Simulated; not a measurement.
**Formation energy of LaIrGe₃**

Method: PBE with spin–orbit coupling; two-component spinors; PAW, 420 eV, Γ-centred 10×10×10 mesh, 0.05 eV Gaussian smearing. The datasets are the program's generated set soft_2.

The chain of runs began from a structure of the Materials Project database, expanded in volume; all values here are this work's own. Such entries can be computed or ordered models and not known phases.

It takes space group I4mm (No. 107, tetragonal). Conventional cell: a = 4.476 Å, b = 4.476 Å, c = 10.164 Å, α = 90.00°, β = 90.00°, γ = 90.00°. Around Ge (site symmetry 2mm) lie 2 Ir at 2.47 Å and 2 Ge at 2.75 Å. Ge (site symmetry 4mm) has 1 Ir at 2.42 Å and 4 Ge at 2.75 Å as nearest neighbours. Ir (site symmetry 4mm) has 5 Ge at 2.42 to 2.47 Å as nearest neighbours. La (site symmetry 4mm) has 12 Ge at 3.26 to 3.49 Å and 5 Ir at 3.46 to 3.56 Å as nearest neighbours. (Neighbours are counted to 15 % beyond the shortest distance.)

The elements were computed in their standard states with the same datasets, cutoff and functional. Total energies depend on the potentials used, so only differences within one code and one set of settings carry meaning.

Energy of the relaxed cell (5 atoms, smearing extrapolated to zero): -31111.418 eV. Elements, in eV/atom: Ge -4295.083, Ir -11967.176, La -6255.409.

Problem. What is the formation energy?

Solution. [-31111.418 − (3 × -4295.083 + 1 × -11967.176 + 1 × -6255.409)] / 5 = -0.72 eV/atom, or -69 kJ per mole of atoms.

The value is for 0 K, without zero-point energy. A negative value shows stability against the elements alone, not against other compounds or structures.

Time and hardware: the run behind this (5 atoms in its input, 2 SCF iterations) took 5.9 min (wall time) on 4 threads of Arm Neoverse V2, with a peak memory of 3.8 GiB. Launch command: `dft run input.yaml --threads 4 --pin off --max-ram 7168MiB --backend cpu --events-out ev --progress --plain --runs-dir out`. The host was shared, and the program was a development build.
